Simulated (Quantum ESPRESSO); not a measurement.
## CsMg3 under changes of volume

One of the cells (38.779 Å³/atom); the others are scaled copies at fixed shape and fractional positions:

```
CELL_PARAMETERS angstrom
3.75260 0.00000 0.00000
0.00000 4.90076 0.00000
0.00000 0.00000 8.43452
ATOMIC_POSITIONS crystal
Cs 0.50000 0.00000 0.13759
Mg 0.50000 0.50000 0.74904
Mg 0.00000 0.50000 0.44918
Mg 0.00000 0.00000 0.66419
```

The cell comes from a database or a generator and needn't be the stable form of this composition.

- Program: Quantum ESPRESSO 7.5
- Functional: PBE
- Potentials or basis: SSSP 1.3 efficiency PBE
- Cutoff: 748 eV
- Density cutoff: 5987 eV
- k mesh: 7 × 6 × 3
- Occupations: fermi-dirac, width 0.05 eV
- Spin: no spin polarisation

```csv
volume (Å³/atom),energy over the lowest point (meV/atom),pressure (GPa),largest force (eV/Å)
36.452,?,?,?
37.228,2.69,0.6,0.089
38.003,0.63,0.3,0.082
38.779,0.00,0.0,0.074
39.555,0.66,-0.3,0.090
40.330,2.48,-0.5,0.117
41.106,5.36,-0.7,0.142
```

Q: What does the run at 36.452 Å³/atom give?

A: Energy over the lowest point 6.33 meV/atom; pressure 0.9 GPa; largest force 0.124 eV/Å.

Worked out: A Birch-Murnaghan fit of order 3 (a polynomial in V^(-2/3)) to the other rows has its minimum at 38.76 Å³/atom with B0 = V·E''(V) = 13.3 GPa and B' = 4.1 at fixed shape and positions, which overstates the stiffness. It gives 6.34 meV/atom at 36.452 Å³/atom, against the run's 6.33, and -dE/dV = 0.9 GPa, against 0.9.

Energies are extrapolated to zero smearing.

Time and hardware: 7 timed runs behind this (PBE single point; inputs of 4 atoms) needed 54 to 72 s of wall time each (median 58 s), on one thread of Intel Xeon Platinum 8488C (Sapphire Rapids). Launch command: `OMP_NUM_THREADS=1 pw.x -in pw.in > pw.out`. The hosts were shared with other jobs.
